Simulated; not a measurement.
## Calculated gradients around a point defect for BeSe with Cs replacing Be

Defect: Cs replacing Be, cell charge -1, 54 atoms; a supercell of BeSe (zinc blende type, F-43m) built from a structure deposited in the COD, with the ions relaxed around the defect (PBE).

```cif
data_CsBe26Se27
_symmetry_space_group_name_H-M 'F-43m'
_symmetry_Int_Tables_number 216
_cell_length_a 15.2100
_cell_length_b 15.2100
_cell_length_c 15.2100
_cell_angle_alpha 90.000
_cell_angle_beta 90.000
_cell_angle_gamma 90.000
loop_
_atom_site_label
_atom_site_type_symbol
_atom_site_symmetry_multiplicity
_atom_site_Wyckoff_symbol
_atom_site_fract_x
_atom_site_fract_y
_atom_site_fract_z
Cs Cs 4 a 0.0000 0.0000 0.0000
Be2 Be 48 h 0.1685 0.0001 0.1685
Be5 Be 16 e 0.3327 0.8327 0.1673
Be9 Be 16 e 0.6664 0.6664 0.3336
Be15 Be 24 f 0.5000 0.6668 0.5000
Se28 Se 16 e 0.1077 0.8923 0.1077
Se29 Se 24 g 0.2500 0.9196 0.2500
Se33 Se 48 h 0.5831 0.7504 0.4169
Se41 Se 16 e 0.4165 0.5835 0.4165
Se54 Se 4 c 0.7500 0.2500 0.7500
```

One atom of each set is listed; the run and its k-mesh use a cell of 54 atoms with edges of 10.76, 10.76, 10.76 Å.

All values are calculated (DFT, PBE, plane waves and PAW, scalar-relativistic, 420 eV cutoff, Γ-centred 2×2×2 k-points, Fermi–Dirac smearing 0.01 eV, cell charge -1), not measured.

C_Q = eQV_zz/h, which is 24.18 MHz for Q = 1 b and V_zz = 10²¹ V/m²; η = (V_xx − V_yy)/V_zz.

Moments used: Q(133Cs) = -3.430 mb; Q(9Be) = 52.88 mb. A dash for C_Q marks nuclei without such a moment.

Question: What gradients do the nuclei at and around the defect feel?

Answer: The run is not spin-polarised.

| site | atoms alike | distance (Å) | to the next image (Å) | V_zz (10²¹ V/m²) | η | C_Q (MHz) |
| --- | --- | --- | --- | --- | --- | --- |
| Cs | 1 | 0.00 | 10.76 | 0.00 | – | 0 |
| Se28 | 4 | 2.84 | 8.60 | -26.8 | 0.00 | – |
| Be2 | 12 | 3.63 | 7.13 | 0.15 | 0.18 | 0.190 |
| Se33 | 12 | 4.20 | 7.50 | -1.00 | 0.68 | – |
| Be15 | 6 | 5.07 | 8.02 | -0.008 | 0.20 | -0.011 |
| Se29 | 6 | 5.52 | 5.52 | -8.19 | 0.01 | – |
| Be9 | 4 | 6.21 | 6.21 | 0.014 | 0.00 | 0.018 |
| Be5 | 4 | 6.21 | 6.21 | 0.054 | 0.00 | 0.069 |
| Se41 | 4 | 6.58 | 6.58 | -0.64 | 0.00 | – |
| Se54 | 1 | 6.59 | 6.59 | 0.00 | – | – |

In the pure host every site is cubic and has no gradient, so all of these come from the defect and its images; values under about 0.05 can also be noise of the relaxation.

The impurity has 4 Se at 2.84 Å.

The defect repeats with the cell of 54 atoms, so it feels its images. Se29, Be9, Be5, Se41 and Se54 lie about as near to a second image as to the first, so V_zz and η there (zeros too) aren't those beside a lone defect. The relaxation keeps the site symmetry -43m of the start, so the impurity can't leave its site; a start off the site could end lower. A uniform background compensates the cell's charge. The cell keeps the host's lattice, and with the defect in it the PBE pressure is 10 GPa (in a charged cell this depends on the convention for the mean potential).

Time and hardware: the run behind this (54 atoms in its input) took 6.9 min on one thread of Arm Neoverse V2. Command: `dft run input.yaml --threads 1 --pin off --max-ram 3072MiB --backend cpu --events-out ev --progress --plain --runs-dir out`. The machine was shared with other jobs. The program was a development build.
